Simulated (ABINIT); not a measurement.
Input of an ABINIT 10.8.3 (patched build) run:

run.abi

```
# Pseudopotentials
pp_dirpath "./"
pseudos "Sn.hgh, S.hgh"

# Structure
acell 6.8767133675 6.8767133676 11.0889128993
rprim
     1.0000000000     0.0000000000     0.0000000000
    -0.5000000000     0.8660254038     0.0000000000
     0.0000000000     0.0000000000     1.0000000000
ntypat 2
znucl 50 16
natom 3
typat 1 2 2
chkprim 0
chksymtnons 0
tolsym 1.0e-6
xred
            0.0            0.0            0.0
            2/3            1/3            3/4
            1/3            2/3            1/4

# Plane-wave basis
ecut 28.0
ecutsm 0.5

# k points
kptopt 1
ngkpt 6 6 4
nshiftk 1
shiftk 0.0 0.0 0.0

# Exchange and correlation
ixc 7

# Bands and occupations
nband 12
occopt 3
tsmear 0.05 eV

# SCF cycle
nstep 80
tolvrs 1.0e-12

# Output
iomode 3
prteig 0
prtebands 0
prtwf 0
prtden 0

# Relaxation
ionmov 2
optcell 2
ntime 50
tolmxf 2.0e-5
dilatmx 1.08
```

Potentials or basis: HGH LDA.

The run is started by

```sh
$ abinit run.abi > log 2>&1
```

(1) What does it give for the band gap on the k mesh?

(2) Estimate the space group after relaxing (to 0.05 Å).

(3) What does it give for the relaxed cell?

(4) Predict the relaxed volume.

Answers

(1) 1.07 eV, indirect (least direct gap 1.54 eV).

(2) P-3m1 (No. 164).

(3) a = 3.625 Å, b = 3.625 Å, c = 5.672 Å, α = 90.00°, β = 90.00°, γ = 120.00°.

(4) 21.52 Å³/atom.

Caveat: spin-orbit coupling is left out, which moves the levels of the heavy elements; HGH potentials are hard and often keep d shells in the core, so these values are rough.

The LDA cell relaxation behind this (3 atoms in its input) took 4.7 min of wall time on one thread of Arm Neoverse V2. The host was shared with other jobs.
